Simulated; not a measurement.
The system is AlP.

```
CELL_PARAMETERS angstrom
0.00000 2.72550 2.72550
2.72550 0.00000 2.72550
2.72550 2.72550 0.00000
ATOMIC_POSITIONS crystal
P 0.75000 0.75000 0.75000
Al 0.00000 0.00000 0.00000
```

```yaml
Program: an electronic-structure code
Task: relaxation of cell and atoms
Functional: B3LYP
Potentials_or_basis: built-in PAW
Cutoff: "420 eV (not typed: the program's choice for these potentials)"
k_mesh: 4 × 4 × 4
Occupations: fermi-dirac, width 0.05 eV
Spin: no spin polarisation
```

At the start: volume 20.25 Å³/atom.

Q: How do energy, volume and symmetry change on relaxing?

A: It ends after 6 steps and the volume is 21.06 Å³/atom (+4.0 %); space group F-43m (No. 216, to 0.05 Å).

The path:
| step | energy change (eV) | largest force (eV/Å) | volume (Å³) |
| --- | --- | --- | --- |
| 1 | 0.0000 | 0.0000 | 40.49 |
| 2 | -0.0165 | 0.0000 | 41.73 |
| 3 | -0.0173 | 0.0000 | 42.09 |
| 4 | -0.0178 | 0.0000 | 42.09 |
| 5 | -0.0178 | 0.0000 | 42.12 |
| 6 | -0.0178 | 0.0000 | 42.12 |

Final structure:
```yaml
crystal:
  lattice:
    - [0.00000, 2.76162, 2.76162]
    - [2.76162, 0.00000, 2.76162]
    - [2.76162, 2.76162, 0.00000]
  atoms:
    - { symbol: P, position: [0.75000, 0.75000, 0.75000] }
    - { symbol: Al, position: [0.00000, 0.00000, 0.00000] }
```

Caveat: the k mesh is coarse (spacing up to 0.50 Å⁻¹), so the values aren't converged, least of all with exact exchange; the plane-wave basis is chosen anew once the cell has moved, so the energies of steps on either side of that aren't comparable; the PAW data sets come from PBE, with cores solved anew for the run's functional, which leaves a small shift of forces and pressure.

Cost: the B3LYP cell relaxation behind this (2 atoms in its input) took 37 s of wall time on one NVIDIA H100 GPU, with 2 threads of AMD EPYC 7R13 (Zen 3). The host was shared, so the time is rough. The program was a development build.
